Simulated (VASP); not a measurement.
Crystal: V3S.

```
V S
1.0
    -4.73500    4.73500    2.29450
     4.73500   -4.73500    2.29450
     4.73500    4.73500   -2.29450
V S
12 4
Direct
  0.84320 0.84320 0.18640
  0.15680 0.34320 0.00000
  0.65680 0.65680 0.81360
  0.34320 0.15680 0.00000
  0.45000 0.45000 0.40000
  0.55000 0.95000 0.00000
  0.05000 0.05000 0.60000
  0.95000 0.55000 0.00000
  0.00000 0.35500 0.35500
  0.64500 0.00000 0.64500
  0.00000 0.64500 0.64500
  0.35500 0.00000 0.35500
  0.50000 0.78510 0.28510
  0.21490 0.50000 0.71490
  0.50000 0.21490 0.71490
  0.78510 0.50000 0.28510
```

```yaml
Program: VASP 6.6.1
Task: relaxation of cell and atoms
Functional: PBE
Potentials_or_basis: VASP PAW PBE potentials, release 64 (V_sv, S)
Cutoff: 520 eV
k_mesh: 7 × 7 × 7
Occupations: gaussian, width 0.1 eV
Spin: collinear spin, ferromagnetic start
Starting_moments: "[2.0, 2.0, 2.0, 2.0, 2.0, 2.0, 2.0, 2.0, 2.0, 2.0, 2.0, 2.0, 0.0, 0.0, 0.0, 0.0] μB"
```

At the start: pressure -2.4 GPa; volume 12.86 Å³/atom.

How do energy, volume and symmetry change on relaxing?

Over 12 steps the energy falls by 14.7 meV/atom and the volume is 12.68 Å³/atom (-1.4 %); space group I-42m (No. 121, to 0.05 Å); moment 0.00 μB per cell.

The path:
```csv
step,energy change (eV),largest force (eV/Å),pressure (GPa),volume (Å³)
1,0.0000,0.9704,-2.39,205.77
2,-0.1856,0.2121,2.77,200.11
3,-0.1893,0.2527,2.08,200.77
4,-0.2083,0.2190,-1.53,204.29
5,-0.2167,0.2159,-0.31,203.02
6,-0.2262,0.1512,-0.11,202.90
7,-0.2315,0.0956,0.15,202.74
8,-0.2346,0.0386,-0.14,203.11
9,-0.2348,0.0283,-0.27,203.21
10,-0.2348,0.0226,0.36,202.59
11,-0.2352,0.0191,0.05,202.90
12,-0.2354,0.0071,0.00,202.93
```

Final structure:
```xyz
16
Lattice="-4.7219 4.7219 2.2753 4.7219 -4.7219 2.2753 4.7219 4.7219 -2.2753" Properties=species:S:1:pos:R:3 pbc="T T T"
V     0.8634    0.8634    3.4677
V     0.8634   -0.8634    1.0830
V     3.8586    3.8586    1.1923
V    -0.8634    0.8634    1.0830
V     1.8851    1.8851    1.1915
V     1.8851   -1.8851    3.3592
V     2.8369    2.8369   -1.0839
V    -1.8851    1.8851    3.3592
V     3.3767    0.0000    0.0000
V     0.0000    6.0672    0.0000
V     6.0672    0.0000    0.0000
V     0.0000    3.3767    0.0000
S     2.7279    0.0000    2.2753
S     4.7219    1.9941    0.0000
S     1.9941    4.7219    0.0000
S     0.0000    2.7279    2.2753
```

Time and hardware: the PBE cell relaxation behind this (16 atoms in its input) took 73 min on 4 MPI ranks of Intel Xeon 6975P-C (Granite Rapids). Launch command: `mpirun -np 4 vasp_std > vasp.out`. The host was shared with other jobs.
